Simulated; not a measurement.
**TaNi3: phonons with PBEsol**

The system is TaNi3.

```xyz
4
Lattice="-1.8135 1.8135 3.7275 1.8135 -1.8135 3.7275 1.8135 1.8135 -3.7275" Properties=species:S:1:pos:R:3 pbc="T T T"
Ta    0.0000    0.0000    0.0000
Ni    0.0000    0.0000    3.7275
Ni    1.8135    0.0000    1.8638
Ni    0.0000    1.8135    1.8638
```

```yaml
Program: an electronic-structure code
Task: phonons
Functional: PBEsol
Potentials_or_basis: built-in PAW
Cutoff: "420 eV (not typed: the program's choice for these potentials)"
k_mesh: 10 × 10 × 10
Occupations: fermi-dirac, width 0.05 eV
Spin: collinear spin, ferromagnetic start
Starting_moments: "[0.0, 1.0, 1.0, 1.0] μB"
```

| Property | Result |
| --- | --- |
| Band gap on the k mesh | none (metal or under the smearing width) |
| Net moment | 0.00 μB per cell |
| Absolute moment | 0.00 μB per cell |
| Highest phonon frequency at Γ | 239 cm⁻¹ |

Levels at points of the mesh, in eV from the Fermi level:
Spin up:
| k point | band 32 | band 33 | band 34 | band 35 | band 36 | band 37 |
| --- | --- | --- | --- | --- | --- | --- |
| (0.00, 0.00, 0.00) | -0.32 | 1.11 | 1.12 | 1.30 | 1.30 | 2.03 |
| (0.00, 0.00, -0.50) | -0.71 | -0.31 | 0.16 | 0.88 | 0.97 | 1.44 |
| (0.00, -0.50, 0.00) | -0.92 | -0.76 | -0.46 | 0.31 | 1.93 | 2.37 |
| (0.00, -0.50, -0.50) | -0.92 | -0.76 | -0.46 | 0.31 | 1.93 | 2.37 |
| (-0.50, -0.50, -0.50) | -0.77 | -0.33 | 1.66 | 2.50 | 2.58 | 2.58 |
Spin down:
```csv
k point,band 30,band 31,band 32,band 33,band 34,band 35,band 36,band 37,band 38,band 39
"(0.00, 0.00, 0.00)",-1.23,-0.90,-0.32,1.11,1.12,1.30,1.30,2.03,3.72,7.63
"(0.00, 0.00, -0.50)",-1.28,-1.16,-0.71,-0.31,0.16,0.88,0.97,1.44,1.85,2.97
"(0.00, -0.50, 0.00)",-1.42,-1.36,-0.92,-0.76,-0.46,0.31,1.93,2.37,2.86,3.52
"(0.00, -0.50, -0.50)",-1.42,-1.36,-0.92,-0.76,-0.46,0.31,1.93,2.37,2.86,3.52
"(-0.50, -0.50, -0.50)",-0.92,-0.82,-0.77,-0.33,1.66,2.50,2.58,2.58,2.95,2.95
```

Phonon frequencies in cm⁻¹ (negative: imaginary):
| q point | frequencies |
| --- | --- |
| (0.000, 0.000, 0.000) | 0 0 0 157 177 177 204 204 211 221 239 239 |

Wall time 6.3 min on 2 threads of Intel(R) Xeon(R) Platinum 8488C (Sapphire Rapids), on a shared host, peak memory 2 GiB.

 Spin-orbit coupling is left out, which matters for the levels of Ta.
